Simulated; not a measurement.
## CaF2: the effect of functional

The system is CaF2.

```
Ca F
1.0
     3.69890    0.00000    0.00000
     0.00000    3.69890    0.00000
     0.00000    0.00000    2.98204
Ca F
1 2
Cartesian
  0.0000 0.0000 1.4910
  1.8494 0.0000 0.0000
  0.0000 1.8494 0.0000
```

The cell comes from a database or a generator and needn't be the stable form of this composition.

The cell isn't the ideal one: volume scaled by 0.96.

Alike in all runs:

```yaml
Program: an electronic-structure code
Task: single point
Potentials_or_basis: built-in PAW
k_mesh: 7 × 7 × 9
Occupations: fermi-dirac, width 0.05 eV
Spin: no spin polarisation
```

| functional | cutoff | gap on the mesh (eV) | pressure (GPa) |
| --- | --- | --- | --- |
| r2SCAN | 500 eV (not typed: the program's choice for these potentials) | ? | ? |
| LDA | 420 eV (not typed: the program's choice for these potentials) | 4.96 | -5.5 |
| PBEsol | 420 eV (not typed: the program's choice for these potentials) | 5.10 | -0.9 |

Q: What does the run with functional r2SCAN give?

A: gap on the mesh 5.87 eV; pressure -0.1 GPa.

Caveats: odd divisions of the mesh miss points on the zone boundary, where band edges often lie, so the gap on the mesh can be too wide; the PAW data sets come from PBE, with cores solved anew for the run's functional, which leaves a small shift of forces and pressure.

A k mesh can miss the band edges.

Wall times with 3 atoms in the input: PBEsol single point, 1.8 s; LDA single point, 2.4 s; r2SCAN single point, 5.1 s. They ran on one thread of Intel Xeon at 2.3 GHz. Launch command: `dft run input.yaml --threads 1 --pin off --max-ram 3584MiB --backend cpu --events-out ev --progress --plain --runs-dir out`. This isn't a like-for-like benchmark. The hosts were shared with other jobs. The program was a development build.
